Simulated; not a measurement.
Single points with PBE, PAW, spin-restricted, at the geometries given.

Task: Which of them gave these results: no gap, pressure 8.7 GPa, largest force 0.88 eV/Å, largest positive Bader charge +1.67 e?
A.
ThAs (420 eV, 10×10×10 mesh on the cell that ran, as a rule the primitive one, fermi-dirac 0.0258 eV)
```cif
data_structure
_symmetry_space_group_name_H-M 'Fm-3m'
_symmetry_Int_Tables_number 225
_cell_length_a 5.9613
_cell_length_b 5.9613
_cell_length_c 5.9613
_cell_angle_alpha 90.000
_cell_angle_beta 90.000
_cell_angle_gamma 90.000
_cell_volume 211.84
loop_
_atom_site_label
_atom_site_type_symbol
_atom_site_symmetry_multiplicity
_atom_site_Wyckoff_symbol
_atom_site_fract_x
_atom_site_fract_y
_atom_site_fract_z
_atom_site_occupancy
Th1 Th 4 a 0.00000 0.00000 0.00000 1
As1 As 4 b 0.50000 0.00000 0.00000 1
```
B.
YSi2Ir2 (420 eV, 8×8×4 mesh on the cell that ran, as a rule the primitive one, fermi-dirac 0.0235 eV)
Space group P4/nmm:1 (No. 129). a = 4.099 Å, b = 4.099 Å, c = 9.784 Å, α = 90.00°, β = 90.00°, γ = 90.00°
| atom | site | symmetry | x | y | z |
| --- | --- | --- | --- | --- | --- |
| Ir | 2a | -4m2 | 0.0000 | 0.0000 | 0.0000 |
| Ir | 2c | 4mm | 0.5000 | 0.0000 | 0.6260 |
| Y | 2c | 4mm | 0.5000 | 0.0000 | 0.2520 |
| Si | 2b | -4m2 | 0.0000 | 0.0000 | 0.5000 |
| Si | 2c | 4mm | 0.5000 | 0.0000 | 0.8670 |
C.
LuAu2 (420 eV, 8×8×8 mesh on the cell that ran, as a rule the primitive one, gaussian 0.0172 eV)
Space group I4/mmm (No. 139). a = 3.613 Å, b = 3.613 Å, c = 8.786 Å, α = 90.00°, β = 90.00°, γ = 90.00°
```tsv
atom	site	symmetry	x	y	z
Lu	2a	4/mmm	0.0000	0.0000	0.0000
Au	4e	4mm	0.5000	0.5000	0.8420
```

Result: C. The others gave YSi2Ir2: no gap, 4.5 GPa; ThAs: no gap, 2.6 GPa.

Origins: YSi2Ir2, a database entry at a rescaled volume; LuAu2, a known structure type with other elements, at an estimated volume; ThAs, a database entry at a rescaled volume. Caveats for one or more cells: many states at the Fermi level without spin polarisation, so a magnetic state may lie lower.

Run times: 3 timed runs behind this (inputs of 2 to 10 atoms) needed 11 to 37 s of wall time each, on one thread (processor not recorded). The program was a development build.
